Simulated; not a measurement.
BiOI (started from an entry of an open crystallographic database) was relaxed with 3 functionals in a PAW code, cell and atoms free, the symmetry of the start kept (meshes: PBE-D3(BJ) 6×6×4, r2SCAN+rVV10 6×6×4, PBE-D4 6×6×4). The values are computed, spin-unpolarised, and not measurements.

The PBE-D3(BJ) result:
```cif
data_structure
_symmetry_space_group_name_H-M 'P4/nmm:1'
_symmetry_Int_Tables_number 129
_cell_length_a 4.0005
_cell_length_b 4.0005
_cell_length_c 9.1373
_cell_angle_alpha 90.000
_cell_angle_beta 90.000
_cell_angle_gamma 90.000
_cell_volume 146.24
loop_
_atom_site_label
_atom_site_type_symbol
_atom_site_symmetry_multiplicity
_atom_site_Wyckoff_symbol
_atom_site_fract_x
_atom_site_fract_y
_atom_site_fract_z
_atom_site_occupancy
Bi1 Bi 2 c 0.00000 0.50000 0.13534 1
I1 I 2 c 0.00000 0.50000 0.66432 1
O1 O 2 a 0.00000 0.00000 0.00000 1
```

It is tetragonal, P4/nmm (No. 129); conventional cell a = 4.001 Å, c = 9.137 Å, 24.37 Å³ an atom. Around Bi lie 4 O at 2.35 Å and 4 I at 3.37 Å; around I lie 4 Bi at 3.37 Å; around O lie 4 Bi at 2.35 Å.

**Question.** How does the cell change with PBE-D4?

**Answer.** a = 4.000 Å, c = 9.131 Å; the volume differs by -0.1 % from PBE-D3(BJ)'s. Around Bi lie 4 O at 2.35 Å and 4 I at 3.37 Å; around I lie 4 Bi at 3.37 Å; around O lie 4 Bi at 2.35 Å.

**Question.** What lattice does r2SCAN+rVV10 give?

**Answer.** a = 3.991 Å, c = 9.233 Å; the volume differs by +0.6 % from PBE-D3(BJ)'s. Bi has 4 O at 2.34 Å and 4 I at 3.37 Å; I has 4 Bi at 3.37 Å; O has 4 Bi at 2.34 Å.

Wall-clock times with 6 atoms in the input: PBE band structure, 12 s; PBE-D4 relaxation, 18 s; PBE-D3(BJ) relaxation, 24 s; r2SCAN+rVV10 relaxation, 1.7 min. They ran on 2 threads of AMD EPYC 7R13 (Zen 3). Launch command: `dft run input.yaml --threads 2 --pin off --max-ram 29491MiB --backend cpu --events-out ev --progress --plain --runs-dir out`. This isn't a like-for-like benchmark. The hosts were shared, so the times are rough. The program was a development build.
